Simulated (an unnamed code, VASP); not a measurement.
# Cross-check of Rb24Pt12F71 (V_F hop (2.7 A)) between VASP and the unnamed code, part 2 of 2

Wanted: the spread between two codes on one cell, functional and k mesh. The unnamed-code run is a path of several images between two structures; VASP solves one of them, and the two are compared there.

VASP 6.6.1 and the unnamed code.

So far: Starting point; the unnamed code: path of images, PBEsol.

## 3. VASP: single point, PBEsol

Level of this step: PBEsol; plane waves and PAW (Rb_sv, Pt, F) (VASP).

The same cell, functional, mesh and smearing now go to VASP, with its own data sets.

Lines of VASP's logs that name or quote its potential files are left out.

Contents of INCAR:

```
SYSTEM = Rb24Pt12F71
PREC = Accurate
ENCUT = 520
EDIFF = 1E-06
NELM = 120
ISMEAR = -1
SIGMA = 0.01
LREAL = Auto
ALGO = Normal
GGA = PS
NELECT = 832
NBANDS = 496
LASPH = .TRUE.
LORBIT = 11
LWAVE = .FALSE.
LCHARG = .FALSE.
ISIF = 2
ISYM = 0
GGA_COMPAT = .FALSE.
EFERMI = MIDGAP
NCORE = 2
```

Contents of POSCAR:

```
Rb24Pt12F71
1.0
   11.8959108881     -0.0000000580      0.0000000000
   -5.9479553939     10.3021610592      0.0000000000
    0.0000000000      0.0000000000     14.4276934238
Rb Pt F
24 12 71
Direct
    0.1664529369      0.3326805890      0.2372271783
    0.3321442796      0.1642155475      0.0934215859
    0.1471291945      0.3286655090      0.5623602999
    0.3221935860      0.1515378191      0.4293621176
    0.1593438645      0.3288162542      0.9092894210
    0.3308888930      0.1566548038      0.7675836098
[... 3 atom lines left out ...]
    0.3282037329      0.6724711426      0.4289828470
[... 1 atom line left out ...]
    0.3347352253      0.6735140306      0.7605820056
[... 2 atom lines left out ...]
    0.6861380902      0.3231518145      0.5635841961
[... 1 atom line left out ...]
    0.6698481049      0.3317727241      0.9047035875
[... 3 atom lines left out ...]
    0.6740554823      0.8563050013      0.5654793708
[... 2 atom lines left out ...]
    0.8423329031      0.6711092953      0.7629970832
[... 2 atom lines left out ...]
    0.0045039175      0.0044852726      0.6666142479
[... 2 atom lines left out ...]
    0.0052282609      0.5029615603      0.6681984235
[... 2 atom lines left out ...]
    0.5023352747      0.0035465403      0.6668265479
    0.4987379838      0.4985256976      0.9926255017
    0.4948765374      0.4996357559      0.3578020996
    0.5246009526      0.5075083762      0.6236999731
[... 1 atom line left out ...]
    0.4250322600      0.3362985693      0.2901381307
[... 4 atom lines left out ...]
    0.4248641263      0.0863457695      0.5949826315
    0.1632157313      0.0839903399      0.5933199957
    0.0745610822      0.4192872718      0.4039742756
    0.0784180109      0.1591563163      0.4025294154
    0.3270792298      0.4272199778      0.4170616067
    0.4208571778      0.0787350362      0.9277461481
    0.4207437282      0.3421646200      0.9166809698
    0.1589805594      0.0785726417      0.9288789002
    0.0889445901      0.4257467904      0.7393351582
    0.0818207311      0.1623273986      0.7413459439
    0.3580523821      0.3568618273      0.6509863860
[... 6 atom lines left out ...]
    0.4314605284      0.5914874549      0.5779562093
    0.4213916725      0.8462800158      0.5920612359
    0.1621340818      0.5839594212      0.5927687641
[... 3 atom lines left out ...]
    0.4201450633      0.5766052375      0.9171125703
[... 2 atom lines left out ...]
    0.0831868641      0.9241695941      0.7396641089
[... 1 atom line left out ...]
    0.3436159105      0.9227951267      0.7397659270
[... 6 atom lines left out ...]
    0.9241652600      0.0831574122      0.5932414662
    0.9244342972      0.3437095414      0.5950944304
[... 1 atom line left out ...]
    0.5448117800      0.4371933234      0.4747239769
[... 5 atom lines left out ...]
    0.6052914036      0.4247437028      0.6912346074
    0.5832918618      0.1608640191      0.7414489403
    0.8485253783      0.4218394591      0.7432183846
[... 8 atom lines left out ...]
    0.6969078132      0.6461274486      0.5958883896
[... 1 atom line left out ...]
    0.5711293445      0.6684503371      0.4158959318
[... 3 atom lines left out ...]
    0.6570401102      0.5778756519      0.9189705250
    0.5801581282      0.9208069044      0.7383026993
    0.5428920108      0.6011137853      0.7344288299
    0.8446248570      0.9230301288      0.7390412096
```

Contents of KPOINTS:

```
Points of the shifted mesh
1
Reciprocal
 0.2500000000  0.2500000000  0.2500000000 1
```

The projector-augmented-wave data sets are Rb_sv, Pt and F (PBE family, release 64).

Run with:

```sh
$ mpirun -np 8 vasp_std
```

Numbers of over 12 decimals in the logs are rounded to 6 here.

Log:

```text
[banner, memory and clock lines left out]
running    8 mpi-ranks, on    1 nodes
[...]
|                                                                             |
|               ----> ADVICE to this user running VASP <----                  |
|                                                                             |
|     You enforced a specific xc type in the INCAR file but a different       |
|     [... a line on the potential file left out ...]
|     I HOPE YOU KNOW WHAT YOU ARE DOING!                                     |
|                                                                             |

 LDA part: xc-table for (Slater+PW92), standard interpolation
 POSCAR, INCAR and KPOINTS ok, starting setup
[...]
entering main loop
       N       E                     dE             d eps       ncg     rms          rms(c)
DAV:   1     0.646429805127E+04    0.64643E+04   -0.45126E+05   992   0.160E+03
DAV:   2    -0.103988099771E+02   -0.64747E+04   -0.62589E+04  1144   0.376E+02
DAV:   3    -0.537937206934E+03   -0.52754E+03   -0.52380E+03  1136   0.108E+02
DAV:   4    -0.563660455910E+03   -0.25723E+02   -0.25668E+02  1392   0.187E+01
DAV:   5    -0.564260872651E+03   -0.60042E+00   -0.60018E+00  1408   0.342E+00BRMIX: very serious problems
 the old and the new charge density differ
 old charge density:   833.00000 new  832.00000
    0.124E+02
DAV:   6    -0.480877169376E+03    0.83384E+02   -0.35303E+02  1136   0.365E+01    0.680E+01
DAV:   7    -0.478152919623E+03    0.27242E+01   -0.48937E+01  1088   0.150E+01    0.406E+01
DAV:   8    -0.476590736193E+03    0.15622E+01   -0.79740E+00  1160   0.663E+00    0.345E+00
DAV:   9    -0.476496967966E+03    0.93768E-01   -0.11206E+00  1128   0.179E+00    0.198E+00
[...]
DAV:  17    -0.476464580361E+03    0.12654E-04   -0.53561E-05  1264   0.266E-02    0.717E-03
DAV:  18    -0.476464582239E+03   -0.18781E-05   -0.25892E-05  1128   0.107E-02    0.736E-03
DAV:  19    -0.476464582085E+03    0.15422E-06   -0.19488E-06   760   0.230E-03
   1 F= -.47646458E+03 E0= -.47646458E+03  d E =-.601507E-21
```

Parts of OUTCAR (step 3):

```text
  FREE ENERGIE OF THE ION-ELECTRON SYSTEM (eV)
  ---------------------------------------------------
  free  energy   TOTEN  =      -476.4645820848 eV

  energy  without entropy=     -476.4645820848  energy(sigma->0) =     -476.46458208
```

The cell is charged against a uniform background.

The run ends at a pressure of 0.07 GPa, with forces up to 0.56 eV/Å.

## 4. Side by side

Known differences besides the potentials themselves: the cutoff is 420 eV in the unnamed code and 520 eV in VASP (PREC = Accurate, projectors in real space); the unnamed code makes its cores anew for this functional, VASP keeps those of its PBE data sets. Total energies have different zeros and are not compared.

Forces on 8 of the 107 atoms, those with the largest forces and the largest differences (eV/Å; atoms numbered as in POSCAR):

```csv
atom,"unnamed code x, y, z","VASP x, y, z"
Pt36,"0.090, -0.009, -0.304","0.125, -0.140, -0.530"
F47,"-0.098, 0.028, 0.024","-0.226, -0.039, 0.095"
F54,"0.142, -0.073, -0.026","0.034, -0.008, -0.168"
F60,"0.081, 0.052, -0.213","-0.048, 0.120, -0.267"
F81,"-0.253, 0.087, 0.444","-0.232, 0.075, 0.492"
F87,"0.074, 0.001, -0.254","0.179, -0.064, -0.170"
F98,"0.046, 0.147, -0.105","0.163, 0.269, -0.144"
F106,"-0.089, -0.414, -0.019","-0.132, -0.286, 0.192"
```

The forces differ by 71 meV/Å r.m.s., which is 79.0 % of the r.m.s. force of 0.090 eV/Å (both taken over all components). The cell carries a charge of +1 e against a uniform background, so its pressure also hangs on how the neutralising background is counted, and in a defect's cell a gap may be the spacing between its levels.

## 5. Outcome

| Property | Result |
| --- | --- |
| r.m.s. force difference (single point, PBEsol) | 71 meV/Å |

In words: The r.m.s. force difference is 71 meV/Å (single point, PBEsol), beyond the 12 meV/Å picked in this series as the mark of a large difference. The data sets hold unlike numbers of valence electrons (928 in the unnamed code and 832 in VASP), so part of the differences may come from the potentials. What causes the difference of the single point, PBEsol pair stays open here. How closely two codes agree says nothing of how well the functional describes the real material.

[Lines on the potential files, build, host, timing and source positions are cut from VASP's logs without a mark.]

[Logs are printed without paths, hosts, clocks, repeated set-up lines and the standing remarks that a program may print on its own settings, such as how far it seeks lower states.]

[Hosts, paths, dates, database ids (printed as entryN), source tags and the programs' standing remarks are cut or masked in the printed files.]

[VASP runs that did not converge can be left out without a line of their own.]
